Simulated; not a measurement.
## K₂HfF₆ and a variant

Base: a Materials Project structure (computed, not necessarily an observed phase), its atoms then relaxed with PBE in this cell.

```xyz
18
Lattice="3.2616 -5.6677 0.0000 3.2616 5.6677 0.0000 -0.1097 0.0000 6.8301" Properties=species:S:1:pos:R:3 pbc="T T T"
K     3.0853   -1.7647    3.4045
K     3.3831   -1.7647    0.0105
K     3.0305    1.7647    6.8196
K     3.3282    1.7647    3.4256
Hf    3.2342   -5.0987    1.7075
Hf    3.1794    5.0987    5.1226
F     3.4116    4.5260    3.0869
F     3.0568    4.5260    0.3281
F     3.0020   -4.5260    3.7432
F     3.3568   -4.5260    6.5020
F     1.9264    3.4314    4.9558
F     4.4323    3.4314    5.2894
F     4.5796   -0.1345    1.8955
F     1.8888   -0.1345    1.5196
F     1.8340    0.1345    4.9347
F     4.5247    0.1345    5.3105
F     1.9812   -3.4314    1.5408
F     4.4872   -3.4314    1.8743
```

Atom numbers follow the list; atoms alike are taken as one site, whose name carries the number of the first.

Level of theory: DFT, PBE, plane waves and PAW, scalar-relativistic, 420 eV cutoff, Γ-centred 4×4×3 k-points, Fermi–Dirac smearing 0.02 eV.

Question: Variant: atom 4 (K) moved by 0.05 Å along (0.010, -0.033, -0.036) Å. What happens to the gradients (10²¹ V/m²)?

Answer: 

```tsv
site	atoms	V_zz base	η base	V_zz variant	η variant
K1	1	-1.10	0.18	-1.11	0.22
K2	2	-1.10	0.18	-1.09	0.18
K4	4	-1.10	0.18	-1.18	0.23
Hf5	5	21.9	0.96	21.8	0.95
Hf6	6	21.9	0.96	22.0	0.95
F9	9	5.61	0.86	5.61	0.85
F11	11	5.48	0.42	5.48	0.42
F12	12	5.48	0.42	5.49	0.42
F17	17	5.48	0.42	5.47	0.41
F18	18	5.48	0.42	5.48	0.41
F13	13	4.93	0.81	4.94	0.81
F14	14	4.93	0.81	4.93	0.81
F15	15	4.93	0.81	4.92	0.82
F16	16	4.93	0.81	4.91	0.83
```

The largest change of V_zz is on Hf5, from 21.9 to 21.8. In per cent, |V_zz| changes by 0 to +8 on K, -1 to 0 on Hf, 0 on F (all sites that start above 0.5). The table leaves out 4 of the 18 sites, with |V_zz| up to 5.62; their tensors move by 0.02 at most along any direction. The statements above cover all sites. The number of symmetry-distinct sites goes from 5 to 18.

Without spin–orbit coupling the gradients at and beside Hf can be off by some per cent, at some sites by more.

Of two timed runs behind this (inputs of 18 atoms), the shorter needed 44 s of wall time and the longer 67 s, on 4 threads of Intel Xeon at 2.5 GHz (Skylake/Cascade Lake). Launch command: `dft run input.yaml --threads 4 --pin off --max-ram 8192MiB --backend cpu --events-out ev --progress --plain --runs-dir out`. The hosts were shared, so the times are rough. The program was a development build.
